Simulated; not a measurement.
**ZrO2: ⁹¹Zr NMR of the central transition**

Cell: a measured structure from the Crystallography Open Database (COD).

```cif
data_ZrO2
_symmetry_space_group_name_H-M 'P2_1/c'
_symmetry_Int_Tables_number 14
_cell_length_a 5.1420
_cell_length_b 5.2087
_cell_length_c 5.3099
_cell_angle_alpha 90.000
_cell_angle_beta 99.173
_cell_angle_gamma 90.000
loop_
_atom_site_label
_atom_site_type_symbol
_atom_site_symmetry_multiplicity
_atom_site_Wyckoff_symbol
_atom_site_fract_x
_atom_site_fract_y
_atom_site_fract_z
Zr Zr 4 e 0.2751 0.0386 0.2090
O5 O 4 e 0.0734 0.3354 0.3421
O9 O 4 e 0.4506 0.7581 0.4795
```

One atom of each set is listed.

Level of theory: DFT, PBE, plane waves and PAW, scalar-relativistic, 420 eV cutoff, Γ-centred 6×6×6 k-points, Fermi–Dirac smearing 0.02 eV.

⁹¹Zr has I = 5/2 and Q = -176.0 mb (Pyykkö 2018); at 23.5 T its Larmor frequency is ν₀ = 93.4 MHz. Only the quadrupole interaction is simulated: positions count from each site's isotropic chemical shift, and shift anisotropy, dipolar and J coupling are left out.

Simulated pattern of one Zr site (static powder, Gaussian broadening 10 kHz):

offset (kHz), height and a bar:
```
   -168.9          0 
   -160.4          5 ##
   -151.8         34 ##########
   -143.3         50 ###############
   -134.7         54 ################
   -126.2         58 #################
   -117.6         63 ###################
   -109.1         70 #####################
   -100.5         85 #########################
    -92.0        100 ##############################
    -83.4         83 #########################
    -74.9         70 #####################
    -66.3         64 ###################
    -57.8         60 ##################
    -49.2         57 #################
    -40.7         55 #################
    -32.2         54 ################
    -23.6         53 ################
    -15.1         53 ################
     -6.5         53 ################
      2.0         47 ##############
     10.6         43 #############
     19.1         45 ##############
     27.7         49 ###############
     36.2         55 ################
     44.8         66 ####################
     53.3         91 ###########################
     61.9         88 ##########################
     70.4         59 ##################
     79.0         35 ##########
     87.5          5 ##
     96.1          0
```

Problem. Which |C_Q| and η does the pattern imply?

Solution. The pattern spans 236 kHz before broadening and its centre of gravity is at -37.8 kHz, which fixes P_Q; the places of the horns and steps fix η. That gives P_Q = 24.2 MHz, |C_Q| = 24.0 MHz and η = 0.25. The sign of C_Q can't be read from the pattern.

At this cell the PBE pressure is 6 GPa, so with PBE the cell would grow if it were relaxed. The largest force is 0.3 eV/Å, so the atoms aren't at the calculated equilibrium and relaxing them would move these values. Without spin–orbit coupling (the program notes it for Zr) the gradients can shift by some per cent, and by up to a factor of two, as the program warns.

Cost: the run behind this (12 atoms in its input) took 12 s on 4 threads of Arm Neoverse V2, with a peak memory of 0.87 GiB. Command: `dft run input.yaml --threads 4 --pin off --max-ram 8192MiB --backend cpu --events-out ev --progress --plain --runs-dir out`. The host was shared with other jobs. The program was a development build.
